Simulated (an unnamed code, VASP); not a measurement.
**TlCl: VASP beside the unnamed code**

```
Tl Cl
1.0
     3.83400    0.00000    0.00000
     0.00000    3.83400    0.00000
     0.00000    0.00000    3.83400
Tl Cl
1 1
Cartesian
  0.0000 0.0000 0.0000
  1.9170 1.9170 1.9170
```

Alike in both runs: task single point; functional PBE; k mesh 7 × 7 × 7; occupations gaussian, width 0.05 eV; no spin polarisation.

|  | VASP | unnamed code |
| --- | --- | --- |
| version | VASP 6.6.1 | unnamed code |
| potentials or method | VASP PAW PBE potentials, release 64 (Tl, Cl) | unnamed-code PAW |
| plane-wave cutoff (eV) | 500 | 420 |
| valence electrons in the cell | 10 | 20 |

|  | VASP | unnamed code | unnamed code less VASP |
| --- | --- | --- | --- |
| gap on the k mesh at the Fermi level (eV) | 2.54 | 2.54 | -0.003 |
| least direct gap on the mesh (eV) | 2.54 | 2.54 | -0.003 |
| pressure (GPa) | 0.6 | 1.3 | +0.65 |

The functional is the same, so the differences come from potentials, cutoffs and numerics. The two sets of potentials don't hold the same shells in valence.

Caveats: spin-orbit coupling is left out, which as a rule narrows the gap of such compounds by several tenths of an eV; an odd mesh through Γ misses points on the zone boundary, where band edges often lie (VASP); odd divisions of the mesh miss points on the zone boundary, where band edges often lie, so the gap on the mesh can be too wide (unnamed code).

Time and hardware:

|  | VASP | unnamed code |
| --- | --- | --- |
| wall time | not given | 2.2 s |
| run on | 1 core | 2 threads |
| processor | Intel Xeon Platinum 8488C (Sapphire Rapids) | Intel Xeon at 2.5 GHz (Skylake/Cascade Lake) |
| launch command | `mpirun -np 1 vasp_std > vasp.out` | `dft run input.yaml --threads 2 --pin off --max-ram 5632MiB --backend cpu --events-out ev --progress --plain --runs-dir out` |

Each run was timed once on a shared host, so it is rough. A run may also have computed things that aren't shown. The unnamed code was a development build.
